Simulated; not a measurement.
# SbPd (P6_3/mmc) under several functionals

**What was measured.**

From a printed reference work, data compilation, for a bulk crystal of SbPd: lattice constant a 4.078 Å; lattice constant c 5.593 Å.

Plane-wave DFT with scalar-relativistic PAW potentials. The same structure was relaxed (cell and atoms, symmetry kept) in separate runs at each level. No spin polarisation.

```csv
level,cutoff (eV),k mesh,V (Å³/atom),a (Å),c (Å),B0 (GPa)
PBE+D3(BJ),420,12×12×8,20.271,4.088,5.603,–
r2SCAN,500,12×12×8,20.616,4.110,5.638,115
PBE,420,12×12×8,21.147,4.145,5.684,104
```

Question: Where does PBEsol (420 eV, k mesh 12×12×8) fall?

Answer: V (Å³/atom) 20.157, a (Å) 4.088, c (Å) 5.571. Its volume is the smallest of the set. The usual order of volumes, PBEsol < PBE, holds here (20.157, 21.147 Å³/atom). As a rule PBEsol, built on the gradient expansion of slowly varying densities, lies between LDA and PBE; PBE's stronger gradient term for exchange weakens bonds. Adding D3 to PBE changes the volume by -4.1 %; the term is attractive, so it pulls cells in. In metals the pairwise form ignores screening by the conduction electrons, so it can pull in too far. r2SCAN lies 2.5 % under PBE in volume. B0 goes from 115.2 to 103.7 GPa as the volume grows by 2.6 %; on one curve with B' = 5.1 the volume alone, B ∝ V^(−B'), would give 101.1 GPa, and the rest of the difference is the functional's own stiffness.

For PBE: Measured lattice constant a of SbPd: 4.078 Å (a printed reference work, data compilation). This calculation gives 4.145 Å (+1.6 %). A measured lattice constant c of SbPd is 5.593 Å (a printed reference work, data compilation); the calculated 5.684 Å misses it by +1.6 %. The calculations are for 0 K without zero-point motion, and in metals axial ratios are sensitive to mesh and smearing.

Wall-clock times with 4 atoms in the input, where recorded: PBE fixed-volume relaxation (7 runs), 58 s to 1.9 min each; PBE cell relaxation, 75 s; PBEsol cell relaxation, 92 s; r2SCAN fixed-volume relaxation (4 runs), 91 s to 2.2 min each; PBE+D3(BJ) cell relaxation, 93 s; r2SCAN cell relaxation, 3.8 min. They ran on one thread of Arm Neoverse V1 or Intel Xeon at 2.5 GHz (Skylake/Cascade Lake). The times give a sense of scale, and aren't a controlled comparison. The hosts were shared with other jobs. The program was a development build.
